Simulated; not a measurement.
Polymorphs of CsTiCl3

These are results of an electronic-structure code, DFT PBEsol, scalar-relativistic, plane waves, PAW, not measurements. All cells share a 420 eV cutoff and Γ-centred k meshes spaced at most 0.3 Å⁻¹ (0.19 for metals, 2π included).

Temperature and zero-point effects are left out. Only the structures computed here compete, so a lower one can exist. For metals, differences of a few meV/atom aren't resolved. Magnetic atoms first started from parallel or listed moments, and other orders weren't tried. The functional can misorder magnetic and non-magnetic phases.

```csv
#,started from,space group,atoms,V (Å³/atom),ΔE (meV/atom),gap on mesh (eV),net m per atom / largest site m (μB)
1,database cell,P6_3/mmc (No. 194),10,26.0,0,0.00,0.23 / 0.78
2,cubic perovskite type,Pm-3m (No. 221),5,25.0,88,0.00,0.40 / 1.44
```

The lowest structure: Space group P6_3/mmc (No. 194), hexagonal, a = 7.371 Å, c = 5.536 Å. Cs is coordinated by 12 Cl at 3.53–3.69 Å; Ti has 6 Cl at 2.48 Å and 2 Ti at 2.77 Å; around Cl lie 2 Ti at 2.48 Å. Its energy against the elements is -1.79 eV/atom. Formation energies are uncorrected and refer to the lowest elemental structures computed at the same level (Cl₂ as a molecule).

```cif
data_structure
_symmetry_space_group_name_H-M 'P6_3/mmc'
_symmetry_Int_Tables_number 194
_cell_length_a 7.3712
_cell_length_b 7.3712
_cell_length_c 5.5360
_cell_angle_alpha 90.000
_cell_angle_beta 90.000
_cell_angle_gamma 120.000
_cell_volume 260.50
loop_
_atom_site_label
_atom_site_type_symbol
_atom_site_symmetry_multiplicity
_atom_site_Wyckoff_symbol
_atom_site_fract_x
_atom_site_fract_y
_atom_site_fract_z
_atom_site_occupancy
Cs1 Cs 2 d 0.66667 0.33333 0.25000 1
Ti1 Ti 2 a 0.00000 0.00000 0.50000 1
Cl1 Cl 6 h 0.83879 0.67757 0.75000 1
```

The second: Space group Pm-3m (No. 221), cubic, a = 5.001 Å. Cs is coordinated by 12 Cl at 3.54 Å; around Ti lie 6 Cl at 2.50 Å; Cl is coordinated by 2 Ti at 2.50 Å.

Cost: 10 of the runs behind this took 0.98 s to 2.4 min of wall time each (median 32 s), on 1 to 4 threads of Arm Neoverse V1 or Arm Neoverse V2 (where recorded). For example: PBEsol relaxation (2 atoms), 22 s on one thread; PBEsol cell relaxation (6 runs, 3 to 10 atoms), 32 s to 2.4 min each on one thread. Launch command of the longest: `dft run input.yaml --threads 1 --pin off --max-ram 2560MiB --backend cpu --events-out ev --progress --plain --runs-dir out`. Each time covers all that its run computed. Some hosts were shared, and the program was a development build.
